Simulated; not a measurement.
## Which way does BeS + InSe ⇌ BeSe + InS run?

Plane-wave DFT with scalar-relativistic PAW potentials, cutoff 420 eV, Γ-centred meshes chosen by cell and gap, Gaussian smearing with energies taken to zero width. Every cell was relaxed (cell and atoms) in a run of its own, within the symmetry of its start. Functional: PBE.

Total energies hold large constants for each element; a whole number of eV per atom of each element is taken off below, which cancels in a balanced reaction.

| compound | lowest structure computed | structures tried | V (Å³/atom) | gap on mesh (eV) | E (eV per formula unit, common shift removed) |
| --- | --- | --- | --- | --- | --- |
| BeS | F-43m | 6 | 14.49 | 3.15 | -1.9655 |
| InSe | P6_3/mmc | 7 | 33.32 | 0.70 | -0.9757 |
| BeSe | F-43m | 3 | 17.35 | 2.67 | -1.4373 |
| InS | Pnnm | 6 | 26.08 | 1.50 | -0.9355 |

Problem. Work out the reaction energy at 0 K.

Solution. ΔE = E(BeSe) + E(InS) − E(BeS) − E(InSe) = 0.568 eV, or 55 kJ per mole of reaction (142 meV/atom). The left side is lower: Be takes S and In takes Se. All four are computed as solids; where they are solids at ordinary conditions entropy changes little. A lower structure that wasn't tried would shift the value, and mixed crystals may lie lower than either side.

Each cell of InSe holds layers, and where no dispersion correction was added their binding is poorly described.

Timing: 4 timed runs behind this (PBE cell relaxation; inputs of 2 to 8 atoms) took 1.3 s to 8.6 min of wall time each, on 1 to 4 threads of various AMD EPYC, Arm Neoverse and Intel Xeon processors. Launch command of the longest: `dft run input.yaml --threads 1 --pin off --max-ram 2560MiB --backend cpu --events-out ev --progress --plain --runs-dir out`. The hosts were shared, and the program was a development build.
